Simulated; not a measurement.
Level of theory: DFT PBEsol, scalar-relativistic, plane waves, PAW. Cutoff 420 eV, Γ-centred k meshes of 216 to 5832 points, fixed occupations in insulators, in metals Fermi–Dirac smearing of 0.15 eV (Gaussian, 0.2 eV, where magnetic), no spin polarisation. Values of metals depend on mesh and smearing. Spin–orbit coupling is left out. Each crystal stands at its own equilibrium volume, in the symmetry named.

Question: Order these crystals by the highest optical frequency at Γ (without the LO field), lowest first.
A. C (R-3m, 2 atoms in the cell, 9.5 Å³/atom, C next to 3 C)
B. TiOs (Pm-3m, 2 atoms in the cell, 14.4 Å³/atom, Ti next to 8 Os)
C. AlIn2N3 (Cmc2_1, 12 atoms in the cell, 13.5 Å³/atom, Al next to 4 N)
D. GaSe (P-6m2, 8 atoms in the cell, 24.8 Å³/atom, Ga next to 1 Ga and 3 Se)

Answer: B (233 cm⁻¹), D (304 cm⁻¹), C (679 cm⁻¹), A (1578 cm⁻¹).

Timing: 4 timed runs behind this (PBEsol phonon) took 21 s to 43 min of wall time each, on 1 to 4 threads of various Arm Neoverse and Intel Xeon processors. The hosts were shared, so the times are rough. The program was a development build.
